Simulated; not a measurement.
Crystal: AlCu3.

```
CELL_PARAMETERS angstrom
0.00000 2.88801 2.88801
2.88801 0.00000 2.88801
2.88801 2.88801 0.00000
ATOMIC_POSITIONS crystal
Cu 0.75000 0.75000 0.75000
Cu 0.25000 0.25000 0.25000
Cu 0.50000 0.50000 0.50000
Al 0.00000 0.00000 0.00000
```

The cell comes from a database or a generator and needn't be the stable form of this composition.

- Program: an electronic-structure code
- Task: single point
- Functional: PBE
- Potentials or basis: all-electron LAPW, scalar-relativistic
- Cutoff: 310 eV (chosen from the basis error)
- Basis error allowed: 0.001 eV/atom
- k mesh: 8 × 8 × 8
- Occupations: fermi-dirac, width 0.05 eV
- Spin: no spin polarisation

On this cell: pressure 5.8 GPa; largest force zero by symmetry; band gap on the k mesh none (metal or under the smearing width).

The same run follows on a disturbed copy (atoms moved at random, drawn with an rms of 0.05 Å):

```xyz
4
Lattice="0.0000 2.8880 2.8880 2.8880 0.0000 2.8880 2.8880 2.8880 0.0000" Properties=species:S:1:pos:R:3 pbc="T T T"
Cu    4.3308    4.3475    4.3570
Cu    1.4680    1.4642    1.4803
Cu    2.9144    2.8889    2.8525
Al   -0.0271    0.0022   -0.0629
```

Question: What changes?

Answer: The energy (extrapolated to zero smearing) moves by +13.3 meV/atom; pressure 6.4 GPa; largest force 0.721 eV/Å; band gap on the k mesh none (metal or under the smearing width).

Forces on the atoms (eV/Å):
```
Cu  -0.003 -0.139 -0.493
Cu  -0.172 -0.063 -0.551
Cu  -0.123  0.126  0.392
Al   0.298  0.076  0.652
```

Stress tensor (GPa, compression positive):
```
6.53 0.03 0.18
0.03 6.51 0.20
0.18 0.20 6.06
```

Cost: of two timed runs behind this (PBE single point; inputs of 4 atoms), the shorter needed 22 s of wall time and the longer 6.2 min, on 2 threads of Arm Neoverse N1. Launch command: `dft run input.yaml --threads 2 --pin off --max-ram 6144MiB --backend cpu --events-out ev --progress --plain --runs-dir out`. The hosts were shared, so the times are rough. The program was a development build.
